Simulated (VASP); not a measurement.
YSi2:

```
CELL_PARAMETERS angstrom
4.07549 0.00000 0.00000
-2.03774 3.52947 0.00000
0.00000 0.00000 3.99013
ATOMIC_POSITIONS crystal
Y 0.00000 0.00000 0.00000
Si 0.33333 0.66667 0.50000
Si 0.66667 0.33333 0.50000
```

The cell comes from a database or a generator and needn't be the stable form of this composition.

* Program: VASP 6.6.1
* Task: relaxation of cell and atoms
* Functional: LDA
* Potentials or basis: VASP PAW LDA potentials, release 64 (Y_sv, Si)
* Cutoff: 600 eV
* k mesh: 12 × 12 × 10
* Occupations: gaussian, width 0.1 eV
* Spin: no spin polarisation

At the start: pressure -4.4 GPa; volume 19.13 Å³/atom.

Task: How do energy, volume and symmetry change on relaxing?

Result: Over 5 steps the energy falls by 15.3 meV/atom and the volume is 18.14 Å³/atom (-5.2 %); space group P6/mmm (No. 191, to 0.05 Å).

The path:
```
step  energy change (eV)  largest force (eV/Å)  pressure (GPa)  volume (Å³)
   1              0.0000                0.0000           -4.36        57.40
   2             -0.0326                0.0000            2.56        53.18
   3             -0.0421                0.0000            0.13        54.48
   4             -0.0452                0.0000            0.06        54.45
   5             -0.0459                0.0000            0.01        54.41
```

Final structure:
```yaml
crystal:
  lattice:
    - [4.03375, 0.00000, 0.00000]
    - [-2.01688, 3.49333, 0.00000]
    - [0.00000, 0.00000, 3.86158]
  atoms:
    - { symbol: Y, position: [0.00000, 0.00000, 0.00000] }
    - { symbol: Si, position: [0.33333, 0.66667, 0.50000] }
    - { symbol: Si, position: [0.66667, 0.33333, 0.50000] }
```

Time and hardware: the LDA cell relaxation behind this (3 atoms in its input) took 2.3 min on one MPI rank of Intel Xeon 6975P-C (Granite Rapids). Command: `mpirun -np 1 vasp_std > vasp.out`. The host was shared with other jobs.
